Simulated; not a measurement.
**ThB4Mo, a database entry at a rescaled volume**

```xyz
12
Lattice="3.7141 4.7949 0.0000 3.7141 -4.7949 0.0000 0.0000 0.0000 -3.7444" Properties=species:S:1:pos:R:3 pbc="T T T"
B     2.8153    0.0000   -1.8722
B     4.6129    0.0000   -1.8722
Mo    1.2687    0.0000    0.0000
Mo    6.1595    0.0000    0.0000
B     3.7141   -3.9031   -1.8722
B     3.7141    3.9031   -1.8722
B     1.7382    1.4864   -1.8722
B     5.6900   -1.4864   -1.8722
B     1.7382   -1.4864   -1.8722
B     5.6900    1.4864   -1.8722
Th    3.7141   -1.8978    0.0000
Th    3.7141    1.8978    0.0000
```

Single point with PBE, no spin polarisation. Cutoff 420 eV, PAW datasets, 5×5×8 Γ-centred k mesh, fermi-dirac filling (width 0.1 eV).

(1) Metal or insulator?

(2) Which atom feels the largest force, and which way?

(3) Is the cell too large or too small?

(4) Is it stable against the elements?

Origin: a database entry at a rescaled volume. Caveats: atoms or cell far from equilibrium.

It took 3.1 min on 1 thread of Arm Neoverse V1 (shared host), peak memory 0.6 GiB, starting from a saved density. The time holds forces, stress, Bader, DOS, bands, ELF.

## Answers

(1) It is a metal, with about 4.5 states/eV a cell as the mean within 0.25 eV of the Fermi level, mostly Mo d (52 %), B p (18 %) and Th f (14 %).

(2) The largest is on B8 (and as large on other atoms): 1.52 eV/Å, components (1.52, 0.06, 0.00). It makes 124° with the line to a nearest neighbour, B2 at 1.84 Å.

(3) The pressure is 4.7 GPa (compression positive), so with the atoms held at these fractions the cell would first expand; the forces are large, so a full relaxation may end otherwise. The principal stresses 3.6, 5.2, 5.2 GPa differ, so its shape would change too.

(4) -0.55 eV an atom against the elements' usual phases (free molecules for gases, crystals otherwise, with no correction for O₂ or N₂), so it is bound against them; other compounds may still compete. Relaxing would lower it.
